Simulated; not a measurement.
# ZnPt: the cost of one run

Computed with an electronic-structure code (DFT PBE with spin–orbit coupling, plane waves, PAW, unless a step's input says otherwise).

3 further runs of the same task are left out: 3 set aside as unsound or not needed. Runs told in other sessions of the task aren't counted.

### Step 1. The structure to begin with

Symmetry: P4/mmm, No. 123, tetragonal system. Conventional cell: a = 2.864 Å, b = 2.864 Å, c = 3.510 Å, α = 90.00°, β = 90.00°, γ = 90.00°. Around Zn (site symmetry 4/mmm) lie 8 Pt at 2.68 Å and 4 Zn at 2.86 Å. Around Pt (site symmetry 4/mmm) lie 8 Zn at 2.68 Å and 4 Pt at 2.86 Å.

As a file:

```xyz
2
Lattice="2.8640 0.0000 0.0000 0.0000 2.8640 0.0000 0.0000 0.0000 3.5100" Properties=species:S:1:pos:R:3 pbc="T T T"
Zn    1.4320    1.4320    1.7550
Pt    0.0000    0.0000    0.0000
```

The cell is the deposited one, not relaxed. An earlier run on this cell at PBE, without spin–orbit coupling gave 2.48 GPa at 14.395 Å³/atom (12×12×10 mesh), metallic.

### Step 2. Spin-orbit coupling: bands, spin texture, Fermi surface

Contents of input.yaml:

```yaml
crystal:
  lattice:
    - [2.8640012945, 0.0, 0.0]
    - [0.0, 2.8640012945, 0.0]
    - [0.0, 0.0, 3.5100015865]
  atoms:
    - { symbol: Zn, position: [0.5, 0.5, 0.5] }
    - { symbol: Pt, position: [0.0, 0.0, 0.0] }
basis:
  ecutwfc: 420
  ecutrho_ratio: 4
kpoints:
  mp_grid: { grid: [10, 10, 8] }
  band_path:
    path:
      - [[0.0, 0.0, 0.0], [0.0, 0.5, 0.0], [0.5, 0.5, 0.0], [0.0, 0.0, 0.0], [0.0, 0.0, 0.5], [0.0, 0.5, 0.5], [0.5, 0.5, 0.5], [0.0, 0.0, 0.5]]
      - [[0.0, 0.5, 0.0], [0.0, 0.5, 0.5]]
      - [[0.5, 0.5, 0.0], [0.5, 0.5, 0.5]]
    npoints: 10
hamiltonian:
  xc: pbe
scf:
  occupations: { method: gaussian, width: 0.05 }
output:
  forces: true
  stress: true
  eigenvalues: true
  populations: true
  eigenstates:
    nscf_kmesh: { grid: [18, 18, 14] }
    de_dk: true
    e_range: [-2.5, 2.5]
  write_density: true
  write_potential: true
  elf: true
  volumetric_format: npy
magnetization:
  noncollinear: true
  spin_orbit: true
```

Started as:

```
$ dft run input.yaml --threads 4 --pin off --max-ram 9216MiB --backend cpu --events-out ev --progress --plain --runs-dir out
```

Q: Estimate wall time and peak memory on 4 threads of Intel Xeon Platinum 8488C (Sapphire Rapids), shared host.

About 24 s, with a peak of 0.86 GiB.
